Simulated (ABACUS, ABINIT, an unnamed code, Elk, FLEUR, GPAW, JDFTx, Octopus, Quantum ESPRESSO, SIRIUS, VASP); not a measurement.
**One calculation of NaF, 12 ways**

```
CELL_PARAMETERS angstrom
0.00000 2.32000 2.32000
2.32000 0.00000 2.32000
2.32000 2.32000 0.00000
ATOMIC_POSITIONS crystal
Na 0.00000 0.00000 0.00000
F 0.50000 0.50000 0.50000
```

Alike in all runs: task single point; functional PBE; k mesh 10 × 10 × 10; occupations fermi-dirac, width 0.05 eV; no spin polarisation; no spin-orbit coupling. Pressure is positive in compression and, in plane waves, holds the error of the finite cutoff, which the unnamed code's Pulay term estimates and takes out.

| program and potentials | plane-wave cutoff (eV) | notes | band gap (eV) | pressure (GPa) |
| --- | --- | --- | --- | --- |
| Quantum ESPRESSO, SSSP 1.3 efficiency PBE | 748 | 8 valence electrons an atom on average | 6.27 | 2.46 |
| ABACUS, PseudoDojo NC SR 0.4.1 PBE standard, plane waves | 1211 | 8 valence electrons an atom on average | 6.32 | 1.86 |
| unnamed code, unnamed-code PAW (earlier soft set) | 420 | 8 valence electrons an atom on average; Pulay term of +0.26 GPa included | 6.29 | 1.92 |
| Octopus, pseudodojo_pbe (PseudoDojo 0.5, PBE) | - | 8 valence electrons an atom on average | 6.32 | - |
| VASP, PBE PAW files F, Na_pv, 520 eV | 520 | 7 valence electrons an atom on average | 6.28 | 1.81 |
| GPAW, GPAW PAW data sets (gpaw-data 1.2.1) | 800 | 7 valence electrons an atom on average | 6.31 | 0.70 |
| JDFTx, PseudoDojo-SR-PBE-0.5-standard | 1197 | 8 valence electrons an atom on average | 6.32 | 1.87 |
| SIRIUS, all-electron FP-LAPW, apw+lo standard | - | - | 6.30 | - |
| unnamed code, all-electron LAPW, scalar-relativistic | - | - | 6.29 | 1.95 |
| FLEUR, all-electron, FLAPW | - | - | 6.28 | - |
| ABINIT, JTH PAW PBE v2.0 | 1088 | 8 valence electrons an atom on average | 6.27 | 2.52 |
| Elk, all-electron APW+lo, large basis | - | - | 6.29 | - |

The band gap spans 6.27 (ABINIT, JTH PAW PBE v2.0) to 6.32 eV (Octopus, pseudodojo_pbe (PseudoDojo 0.5, PBE)), with all-electron results at 6.28 to 6.30. The pressure spans 0.70 (GPAW, GPAW PAW data sets (gpaw-data 1.2.1)) to 2.52 GPa (ABINIT, JTH PAW PBE v2.0), with all-electron results at 1.95.

Differences between rows come from potentials, basis sets and numerical settings, since the functional is the same but for its coding. Runs on potential files found faulty are left out.

Cost (inputs of 2 atoms): PBE single point in the unnamed code (2 runs), 1.1 to 4.7 s each on one thread. Each time covers all that its run computed. The hosts were shared, so the times are rough. The unnamed code was a development build. Quantum ESPRESSO was version 7.5.
